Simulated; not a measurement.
## Rh under changes of volume

One of the cells (14.302 Å³/atom); the others are scaled copies at fixed shape and fractional positions:

```
CELL_PARAMETERS angstrom
2.73098 0.00000 0.00000
-1.36549 2.36510 0.00000
0.00000 0.00000 4.42849
ATOMIC_POSITIONS crystal
Rh 0.33333 0.66667 0.25000
Rh 0.66667 0.33333 0.75000
```

This isn't the form of Rh at room conditions, which is fcc.

```yaml
Program: an electronic-structure code
Functional: r2SCAN
Potentials_or_basis: all-electron LAPW, scalar-relativistic
Cutoff: 270 eV (chosen from the basis error)
Basis_error_allowed: 0.001 eV/atom
k_mesh: 11 × 11 × 6
Occupations: fermi-dirac, width 0.05 eV
Spin: no spin polarisation
```

```csv
volume (Å³/atom),energy over the lowest point (meV/atom),pressure (GPa)
13.444,6.76,7.1
13.730,0.00,0.8
14.016,?,?
14.302,16.84,-9.6
14.588,38.07,-13.8
14.874,66.45,-17.6
15.160,101.09,-20.9
```

Question: What does the run at 14.016 Å³/atom give?

Answer: Energy over the lowest point 3.78 meV/atom; pressure -4.7 GPa.

Worked out: A Birch-Murnaghan fit of order 3 (a polynomial in V^(-2/3)) to the other rows has its minimum at 13.76 Å³/atom with B0 = V·E''(V) = 280 GPa and B' = 5.2 at fixed shape and positions, which overstates the stiffness. It gives 3.78 meV/atom at 14.016 Å³/atom, against the run's 3.78, and -dE/dV = -4.8 GPa, against -4.7.

Energies are extrapolated to zero smearing.

Cost: 7 timed runs behind this (r2SCAN single point; inputs of 2 atoms) took 23 to 32 s of wall time each (median 26 s), on one thread of Intel Xeon at 2.7 GHz. Launch command: `dft run input.yaml --threads 1 --pin off --max-ram 3072MiB --backend cpu --events-out ev --progress --plain --runs-dir out`. The hosts were shared with other jobs. The program was a development build.
